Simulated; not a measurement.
Trial inputs on MgO

The reference input for the program (plane-wave DFT with PAW):

```yaml
crystal:
  lattice:
    - [2.9380209034, 0.0, 0.0]
    - [-1.4690104517, 2.5444007392, 0.0]
    - [0.0, 0.0, 2.67968]
  atoms:
    - { symbol: Mg, position: [0.0, 0.0, 0.0] }
    - { symbol: O, position: [0.33333333, 0.66666667, 0.5] }
basis:
  ecutwfc: 420
kpoints:
  mp_grid: { grid: [6, 6, 6] }
hamiltonian:
  xc: pbe
scf:
  occupations: { method: gaussian, width: 0.1 }
output:
  forces: true
  stress: true
  eigenvalues: true
```

Command:

```bash
dft run input.yaml --threads 1 --pin off --max-ram 1331MiB --backend cpu --events-out ev --progress --plain --runs-dir out
```

The run converges in 6 SCF iterations on 28 irreducible k-points: pressure -0.04 GPa, gap on the sampled k-points 3.02 eV.

These settings were drawn at random to show what each does; none of the numbers is a converged property of the crystal. Each trial's input is given as a difference from the reference's; energies are extrapolated to zero smearing where there is one, and pressure is positive in compression. Charged cells sit in a uniform background, and their pressures hang on that convention.

Trial 1:

```diff
+total_charge: -1
 basis:
-  ecutwfc: 420
+  ecutwfc: "12 Ha"
 kpoints:
-  mp_grid: { grid: [6, 6, 6] }
+  mp_grid: { grid: [3, 4, 3] }
 hamiltonian:
-  xc: pbe
+  xc: rpbe
 scf:
+  convergence: { dr2_threshold: "1e-12 eV" }
```

The run converges in 9 SCF iterations on 14 irreducible k-points: pressure 7.56 GPa (with the neutralising background of the charged cell), largest force 0.157 eV/Å, no gap. It warns that the cutoff lies under the recommended one, 420 eV for these potentials; that the mesh lowers the symmetry. Forces of RPBE on these PAW sets can be off by 10 %.

Trial 2:

```diff
 basis:
-  ecutwfc: 420
+  ecutwfc: 170
 kpoints:
-  mp_grid: { grid: [6, 6, 6] }
+  mp_grid: { kspacing: 0.88 }
+  band_path: { path: [[0, 0, 0], [0.5, 0, 0], [0.5, 0.5, 0.5]], npoints: 4 }
```

The run converges in 6 SCF iterations on 6 irreducible k-points: energy 9.15 eV per atom above the reference, pressure 11.70 GPa (unreliable at so low a cutoff), gap on the sampled k-points 1.81 eV. It warns that the cutoff lies under the recommended one, 420 eV for these potentials.

Trial 3 (one atom moved):

```diff
 crystal:
   atoms:
-    - { symbol: O, position: [0.33333333, 0.66666667, 0.5] }
+    - { symbol: O, position: [0.4315882961, 0.8631765923, 0.5] }
+  symmetry: { detect: false }
 basis:
-  ecutwfc: 420
+  ecutwfc: 160
 kpoints:
-  mp_grid: { grid: [6, 6, 6] }
+  mp_grid: { grid: [3, 3, 1] }
 scf:
-  occupations: { method: gaussian, width: 0.1 }
+  occupations: { method: cold, width: 0.04 }
+  n_extra_bands: 30
+  mixing: { beta: 0.069, preconditioner: kerker_dos }
+  initial_density: { chi_scale: 0, normalization: atom }
+  max_iter: 58
```

The run converges in 8 SCF iterations on 5 irreducible k-points: energy 13.40 eV per atom above the reference, pressure 65.33 GPa (unreliable at so low a cutoff), largest force 0.945 eV/Å (unreliable too), gap on the sampled k-points 0.68 eV. It warns that the cutoff lies under the recommended one, 420 eV for these potentials.

Trial 4:

```diff
 kpoints:
-  mp_grid: { grid: [6, 6, 6] }
+  mp_grid: { kspacing: 0.56 }
+  band_path: { path: [VBM, CBM], npoints: 5 }
 scf:
-  occupations: { method: gaussian, width: 0.1 }
+  occupations: { method: fixed }
+  mixing: { algorithm: broyden }
+  max_iter: 86
```

The run converges in 5 SCF iterations on 15 irreducible k-points: energy 1.76 meV per atom above the reference, pressure -0.05 GPa, gap on the sampled k-points 3.03 eV.

Trial 5:

```diff
 basis:
-  ecutwfc: 420
+  ecutwfc: 410
 hamiltonian:
+  hubbard:
+    sites: [{ species: O, l: p, u_eff: 1.1 }]
+    projectors: ortho-atomic
 scf:
-  occupations: { method: gaussian, width: 0.1 }
+  occupations: { method: gaussian }
```

The run converges in 6 SCF iterations on 28 irreducible k-points: pressure -1.38 GPa, gap on the sampled k-points 3.39 eV. It warns that the cutoff lies under the recommended one, 420 eV for these potentials. Under a U the state reached may not be the lowest.

Trial 6:

```diff
+total_charge: -0.5
 basis:
-  ecutwfc: 420
+  ecutwfc: "19 Ha"
+magnetization:
+  spin_polarized: true
+  initial_magnetization: 3.0
+  spin_locking: { lock_magnetization: hard }
```

The run converges in 9 SCF iterations on 28 irreducible k-points: pressure 84.97 GPa (with the neutralising background of the charged cell), no gap, cell moment 3.00 μB. It warns that the SCF threshold is loose for the stress.

Trial 7:

```diff
 kpoints:
-  mp_grid: { grid: [6, 6, 6] }
+  mp_grid: { kspacing: 1.4 }
+  band_path: { path: [VBM, CBM], npoints: 5 }
 hamiltonian:
-  xc: pbe
+  xc: blyp
+  dispersion: none
 scf:
+  mixing: { beta: 2 }
+  algorithm: direct_min
+  max_iter: 87
```

The program refuses the input:

```text
Error: invalid value for `scf.mixing.beta`: must be finite and in (0, 1]; got 2
```

Next try, with these keys changed back:

```diff
 scf:
-  mixing: { beta: 2 }
```

The run converges in 5 SCF iterations on 4 irreducible k-points: pressure 6.28 GPa, gap on the sampled k-points 2.97 eV.

Trial 8:

```diff
 basis:
-  ecutwfc: 420
+  ecutwfc: 440
 scf:
-  occupations: { method: gaussian, width: 0.1 }
+  occupations: { method: fixed, width: 0.1 }
+  max_iter: 71
```

The run converges in 6 SCF iterations on 28 irreducible k-points: energy 1.73 meV per atom below the reference, pressure -0.02 GPa, gap on the sampled k-points 3.02 eV. It warns that the smearing width isn't read.

Trial 9 (volume scaled):

```diff
 crystal:
   lattice:
-    - [2.9380209034, 0.0, 0.0]
-    - [-1.4690104517, 2.5444007392, 0.0]
-    - [0.0, 0.0, 2.67968]
+    - [3.1393626831, 0.0, 0.0]
+    - [-1.5696813415, 2.7187678352, 0.0]
+    - [0.0, 0.0, 2.8633177473]
 basis:
+  ecutrho_ratio: 6
 kpoints:
-  mp_grid: { grid: [6, 6, 6] }
+  mp_grid: { kspacing: 1.1 }
 hamiltonian:
+  dispersion: d3bj
 scf:
-  occupations: { method: gaussian, width: 0.1 }
+  occupations: { method: tetrahedron_uncorrected }
```

The run converges in 6 SCF iterations on 6 irreducible k-points: pressure -19.89 GPa, gap on the sampled k-points 1.50 eV. It warns that the printed bands weren't solved further after the SCF.

Trial 10:

```diff
 hamiltonian:
-  xc: pbe
+  xc: rpbe
```

The run converges in 6 SCF iterations on 28 irreducible k-points: pressure 4.25 GPa, gap on the sampled k-points 3.13 eV.

Trial 11:

```diff
 crystal:
   atoms:
-    - { symbol: Mg, position: [0.0, 0.0, 0.0] }
-    - { symbol: O, position: [0.33333333, 0.66666667, 0.5] }
+    - { symbol: Mg, position: [0.307, 0.792, 0.618] }
+    - { symbol: O, position: [0.6403333333, 1.4586666667, 1.118] }
+total_charge: 2
 hamiltonian:
-  xc: pbe
+  xc: rpbe
+  dispersion: rvv10
 scf:
+  max_iter: 80
+  convergence: { dr2_threshold: "1e-4 eV" }
 output:
+  populations: true
```

The program refuses the input:

```text
Error: inconsistent input (hamiltonian.dispersion, hamiltonian.xc): `dispersion: rvv10` has no canonical (b, C) pairing for the chosen semilocal exchange/correlation — only rPW86-x + PBE96-c (the original rVV10) and r²SCAN are tabulated
```

Next try, with these keys changed back:

```diff
 hamiltonian:
-  dispersion: rvv10
```

The run converges in 7 SCF iterations on 28 irreducible k-points: pressure 104 GPa (with the neutralising background of the charged cell), no gap. It warns that the SCF threshold is loose for the forces; that not every printed level is settled; that the SCF threshold is loose for the stress.

Trial 12:

```diff
 basis:
-  ecutwfc: 420
+  ecutwfc: 490
 scf:
+  n_extra_bands: 1
+  self_checks: high
 output:
+  populations: true
```

The run converges in 6 SCF iterations on 28 irreducible k-points: energy 2.68 meV per atom below the reference, pressure -0.01 GPa, gap on the sampled k-points 3.02 eV.

Wall time of the runs with 2 atoms in the input, where recorded: PBE+D3(BJ) single point, 2 s; RPBE single point (3 runs), 1.7 to 4.4 s each; PBE+U single point, 2.8 s; PBE single point (7 runs), 1.1 to 5.8 s each; BLYP single point, 6.7 s. They ran on one thread (processor not recorded). This isn't a like-for-like benchmark. The program was a development build.
